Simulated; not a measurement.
# How much do the gradients of Sc₂S₃O₁₂ depend on the method?

Cell: a computed structure from the Materials Project (it need not be an observed phase), taken as it stands.

Space group R-3c:H (No. 167); a = 8.7784, c = 22.6614 Å, γ = 120.00°.

| site | Wyckoff | site symmetry | x | y | z |
| --- | --- | --- | --- | --- | --- |
| Sc | 12c | 3. | 0.0000 | 0.0000 | 0.1441 |
| S | 18e | .2 | 0.6199 | 0.6667 | 0.4167 |
| O11 | 36f | 1 | 0.6965 | 0.1569 | 0.5312 |
| O21 | 36f | 1 | 0.6384 | 0.5115 | 0.4253 |

One atom of each set is listed; the run and its k-mesh use a cell of 34 atoms with edges of 9.10, 9.10, 9.10 Å.

First run. All values are calculated (DFT, PBE, plane waves and PAW, scalar-relativistic, 420 eV cutoff, Γ-centred 3×3×3 k-points, Fermi–Dirac smearing 0.02 eV), not measured.

```json
{"site": "Sc", "V_zz (10²¹ V/m²)": "0.42", "η": "0.00"}
{"site": "S", "V_zz (10²¹ V/m²)": "0.90", "η": "0.17"}
{"site": "O11", "V_zz (10²¹ V/m²)": "13.50", "η": "0.02"}
{"site": "O21", "V_zz (10²¹ V/m²)": "13.41", "η": "0.04"}
```

Second run. The same atoms and settings, except that the functional is r2SCAN and the cutoff is 500 eV.

(1) Given the first result, estimate the second.

Results:

(1) 

```tsv
site	V_zz	η	change of V_zz
Sc	0.40	0.00	-0.02
S	0.87	0.19	-0.03
O11	13.88	0.02	+0.38
O21	13.83	0.03	+0.42
```

The largest change of V_zz is on O21, from 13.41 to 13.83. In per cent, |V_zz| changes by -3 on S, +3 on O (all sites that start above 0.5).

For the first run: At this cell the PBE pressure is 5 GPa, so with PBE the cell would grow if it were relaxed. The entry's cell may itself be off. The largest force is 1.1 eV/Å, so the atoms aren't at the calculated equilibrium and relaxing them would move these values.
For the second run: The largest force is 0.4 eV/Å, so the atoms aren't at the calculated equilibrium and relaxing them would move these values.

Cost: of two timed runs behind this (inputs of 34 atoms), the shorter needed 58 s of wall time and the longer 1.9 min, on one thread of Arm Neoverse V2. Launch command: `dft run input.yaml --threads 1 --pin off --max-ram 2560MiB --backend cpu --events-out ev --progress --plain --runs-dir out`. The hosts were shared, so the times are rough. The program was a development build.
